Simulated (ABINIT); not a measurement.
# Nb2AsC (P6_3/mmc) in ABINIT: reference runs, part 2 of 2

ABINIT 10.8.3 (patched build). Earlier steps stand in the parts before.

## Step 3: Equation of state, PBEsol

File run.abi:

```
# Datasets: one volume each
ndtset 7
scalecart1 3*0.9795861087
scalecart2 3*0.9864848297
scalecart3 3*0.9932883884
scalecart4 3*1.0000000000
scalecart5 3*1.0066227096
scalecart6 3*1.0131594038
scalecart7 3*1.0196128224

# Pseudopotentials
pp_dirpath "./"
pseudos "Nb.GGA_PBE-JTH.xml, As.GGA_PBE-JTH.xml, C.GGA_PBE-JTH.xml"

# Structure
acell 3*1.0 Angstrom
rprim
     3.3572416771     0.0000000000     0.0000000000
    -1.6786208385     2.9074565790     0.0000000000
     0.0000000000     0.0000000000    11.9319563700
ntypat 3
znucl 41 33 6
natom 8
typat 1 1 1 1 2 2 3 3
xred
     0.3333333333     0.6666666667     0.0946661600
     0.6666666667     0.3333333333     0.5946661600
     0.6666666667     0.3333333333     0.9053338400
     0.3333333333     0.6666666667     0.4053338400
     0.3333333333     0.6666666667     0.7500000000
     0.6666666667     0.3333333333     0.2500000000
     0.0000000000     0.0000000000     0.0000000000
     0.0000000000     0.0000000000     0.5000000000

# Plane-wave basis
ecut 517.016339 eV
pawecutdg 38.0
pawxcdev 0

# k points
kptopt 1
ngkpt 9 9 3
nshiftk 1
shiftk 0.0 0.0 0.0

# Exchange and correlation
ixc -116133

# Bands and occupations
nband 54
occopt 3
tsmear 0.05 eV

# SCF cycle
nstep 100
tolvrs 1.0e-9

# Output
iomode 3
prtwf 0
prtden 0
prteig 0
prtebands 0
enunit 1
```

Potentials or basis: JTH PAW PBE v2.0.

Launch:

```sh
> mpirun --bind-to none -np 4 abinit run.abi > log 2>&1
```

run.abo:

```text
.Version 10.8.3 of ABINIT
 DATASET    1 : space group P6_3/m m c (#194); Bravais hP (primitive hexag.)
================================================================================
 Values of the parameters that define the memory need for DATASET  1.
     intxc =       0    ionmov =       0      iscf =      17    lmnmax =      18
     lnmax =       6     mgfft =      90  mpssoang =       3    mqgrid =    6130
     natom =       8  nloc_mem =       2    nspden =       1   nspinor =       1
    nsppol =       1      nsym =      24    n1xccc =       1    ntypat =       3
    occopt =       3   xclevel =       2
       mpw =        2958          nfft =       65610          nkpt =          24
Pmy_natom=         2
 PAW method is used; the additional fine FFT grid is defined by:
   mgfftf=       125    nfftf =    162000
================================================================================
================================================================================
[... 77 lines left out ...]
================================================================================
 Values of the parameters that define the memory need for DATASET  7.
     intxc =       0    ionmov =       0      iscf =      17    lmnmax =      18
     lnmax =       6     mgfft =      96  mpssoang =       3    mqgrid =    6380
     natom =       8  nloc_mem =       2    nspden =       1   nspinor =       1
    nsppol =       1      nsym =      24    n1xccc =       1    ntypat =       3
    occopt =       3   xclevel =       2
       mpw =        3323          nfft =       69984          nkpt =          24
Pmy_natom=         2
 PAW method is used; the additional fine FFT grid is defined by:
   mgfftf=       128    nfftf =    165888
================================================================================
================================================================================

--------------------------------------------------------------------------------
------------- Echo of variables that govern the present computation ------------
--------------------------------------------------------------------------------
 -outvars: echo values of preprocessed input variables --------
            acell      1.8897261259E+00  1.8897261259E+00  1.8897261259E+00 Bohr
              amu      9.29063800E+01  7.49215900E+01  1.20110000E+01
             ecut      1.90000000E+01 Hartree
           enunit           1
              ixc     -116133
[... 255 lines left out ...]
--------------------------------------------------------------------------------

[... 1715 lines left out ...]
-Cartesian components of stress tensor (GPa)         [Pressure= -1.8213E+01 GPa]
- sigma(1 1)=  1.84264773E+01  sigma(3 2)=  0.00000000E+00
- sigma(2 2)=  1.84264773E+01  sigma(3 1)=  0.00000000E+00
- sigma(3 3)=  1.77872250E+01  sigma(2 1)= -8.07516520E-09

== END DATASET(S) ==============================================================
================================================================================

 -outvars: echo values of variables after computation  --------
            acell      1.8897261259E+00  1.8897261259E+00  1.8897261259E+00 Bohr
           etotal1    -4.6946653378E+02
           etotal2    -4.6946844702E+02
           etotal3    -4.6946772351E+02
           etotal4    -4.6946460826E+02
           etotal5    -4.6945937784E+02
           etotal6    -4.6945224103E+02
           etotal7    -4.6944340088E+02
            fcart1    -4.0618728168E-30 -3.0799286850E-28  6.7749835711E-04
                       6.7697880280E-30 -9.5368350144E-29  6.7749835711E-04
                      -3.1141024929E-29 -1.2976349282E-28 -6.7749835711E-04
                       1.3539576056E-30 -2.1106110278E-28 -6.7749835711E-04
                      -2.5319007225E-28 -1.7650961854E-27 -0.0000000000E+00
                       2.6672964830E-28  2.9376578675E-27 -0.0000000000E+00
                       6.7697880280E-30 -2.1418793393E-28 -0.0000000000E+00
                       6.7697880280E-30 -2.1418793393E-28 -0.0000000000E+00
            fcart2     2.6889781217E-29  2.2355744290E-28 -2.0941602184E-03
                       3.7645693703E-29 -8.0729076605E-29 -2.0941602184E-03
[... 122 lines left out ...]
                       1.7007104880E+00  9.8190565805E-01  7.1889036292E+00
                       1.7007104880E+00  9.8190565805E-01  1.0944557074E+01
                       3.3772072609E-11  1.9638113161E+00  4.9000701728E+00
                       3.3772072609E-11  1.9638113161E+00  9.0667303515E+00
                       1.7007104880E+00  9.8190565805E-01  3.0222434505E+00
                       0.0000000000E+00  0.0000000000E+00  0.0000000000E+00
                       0.0000000000E+00  0.0000000000E+00  6.0444869010E+00
           xangst7     3.3987174865E-11  1.9763200057E+00  1.1517062032E+00
                       1.7115433310E+00  9.8816000284E-01  7.2346940588E+00
                       1.7115433310E+00  9.8816000284E-01  1.1014269508E+01
                       3.3987174865E-11  1.9763200057E+00  4.9312816524E+00
                       3.3987174865E-11  1.9763200057E+00  9.1244817834E+00
                       1.7115433310E+00  9.8816000284E-01  3.0414939278E+00
                       6.3339827122E-17  0.0000000000E+00  0.0000000000E+00
                       6.3339827122E-17  0.0000000000E+00  6.0829878556E+00
             xred      3.3333333333E-01  6.6666666667E-01  9.4666160000E-02
                       6.6666666667E-01  3.3333333333E-01  5.9466616000E-01
                       6.6666666667E-01  3.3333333333E-01  9.0533384000E-01
                       3.3333333333E-01  6.6666666667E-01  4.0533384000E-01
                       3.3333333333E-01  6.6666666667E-01  7.5000000000E-01
                       6.6666666667E-01  3.3333333333E-01  2.5000000000E-01
                       1.8503717077E-17  1.8503717077E-17  0.0000000000E+00
                       1.8503717077E-17  1.8503717077E-17  5.0000000000E-01
 Calculation completed.
```

It took 8.2 min on 4 MPI ranks of Arm Neoverse V1, shared host; peak memory 0.72 GiB.

What came out:

```
Equilibrium volume                        : 14.04 Å³/atom
Bulk modulus at fixed shape and positions : 234 GPa
Pressure derivative of the bulk modulus   : 4.3
```

Energy against volume, from the lowest point:
```tsv
volume (Å³/atom)	energy (meV/atom)
13.685	6.51
13.976	0.00
14.267	2.46
14.559	13.06
14.850	30.85
15.141	55.12
15.432	85.19
```

Caveat: pressures at fixed basis lie under the slope of the energies; the cell was scaled at fixed shape and fractional positions, which overstates the stiffness of a crystal with free parameters, most of all of layers and chains; the PAW data sets were made with another functional, which shifts forces and pressure a little.

## Step 4: Single point, PBEsol (atoms moved at random, drawn with an rms of 0.05 Å)

File run.abi:

```
pp_dirpath "./"
pseudos "Nb.GGA_PBE-JTH.xml, As.GGA_PBE-JTH.xml, C.GGA_PBE-JTH.xml"

acell 3.3572416771 3.3572416771 11.93195637 Angstrom
rprim
     1.0000000000     0.0000000000     0.0000000000
    -0.5000000000     0.8660254038     0.0000000000
     0.0000000000     0.0000000000     1.0000000000
ntypat 3
znucl 41 33 6
natom 8
typat 1 1 1 1 2 2 3 3
xred
     0.3216530000     0.6660510000     0.0940600000
     0.6759760000     0.3406330000     0.5951970000
     0.6594830000     0.3151290000     0.9067460000
     0.3351050000     0.6766810000     0.4034810000
     0.3485420000     0.6776120000     0.7480030000
     0.6739050000     0.3424720000     0.2455410000
     0.0090540000     0.0029740000    -0.0037400000
    -0.0006130000     0.0115310000     0.4994430000
chkprim 0
chksymtnons 0
tolsym 1.0e-6

ecut 19.0
pawecutdg 38.0
pawxcdev 0

kptopt 1
ngkpt 9 9 3
nshiftk 1
shiftk 0.0 0.0 0.0

ixc -116133

nband 54
occopt 3
tsmear 0.05 eV

nstep 100
tolvrs 1.0e-9

iomode 3
prtwf 0
prtden 0
prteig 0
prtebands 0
enunit 2
```

Launch:

```sh
> mpirun --bind-to none -np 4 abinit run.abi > log 2>&1
```

It took 6.1 min on 4 MPI ranks of Arm Neoverse V1, shared host; peak memory 0.92 GiB.

Results (log left out):

- Free energy: -12774.6901 eV
- Pressure: -7.7 GPa
- Largest force: 0.884 eV/Å
- Band gap on the k mesh: none (metal or under the smearing width)
- Valence electrons inside the program's atomic spheres: Nb 10.16, 10.15, 10.17, 10.13; As 12.76, 12.77; C 2.40, 2.39

Forces on the atoms (eV/Å):
```
Nb   0.674  0.120 -0.558
Nb  -0.270  0.113 -0.691
Nb   0.147  0.772 -0.248
Nb   0.024 -0.017  0.439
As  -0.137 -0.303  0.264
As  -0.275 -0.124  0.509
C   -0.536 -0.461  0.415
C    0.374 -0.100 -0.129
```

Stress tensor (GPa, compression positive):
```
-8.37  0.04 -0.12
 0.04 -8.32 -0.43
-0.12 -0.43 -6.46
```

Levels at points of the mesh, in eV from the Fermi level:
| k point | band 42 | band 43 | band 44 | band 45 | band 46 | band 47 | band 48 | band 49 |
| --- | --- | --- | --- | --- | --- | --- | --- | --- |
| (0.00, 0.00, 0.00) | -1.16 | -1.09 | -1.06 | -0.92 | 0.19 | 0.24 | 0.36 | 0.95 |

Caveat: the PAW data sets were made with another functional, which shifts forces and pressure a little.

## Step 5: Summary

```tsv
task	cell	gap on the mesh (eV)	pressure (GPa)	largest force (eV/Å)
single point	as given	none	-8.1	0.36
equation of state	as given	-	-	-
single point	atoms moved at random, drawn with an rms of 0.05 Å	none	-7.7	0.88
```

Alike in all rows: level PBEsol; potentials or basis JTH PAW PBE v2.0; no spin polarisation; k mesh 9 × 9 × 3; cutoff (eV) 517; smearing fermi-dirac 0.05 eV.

Caveats: the PAW data sets were made with another functional, which shifts forces and pressure a little; pressures at fixed basis lie under the slope of the energies (some runs); the cell was scaled at fixed shape and fractional positions, which overstates the stiffness of a crystal with free parameters, most of all of layers and chains (some runs).

Absolute energies hang on the potentials; compare differences alone.
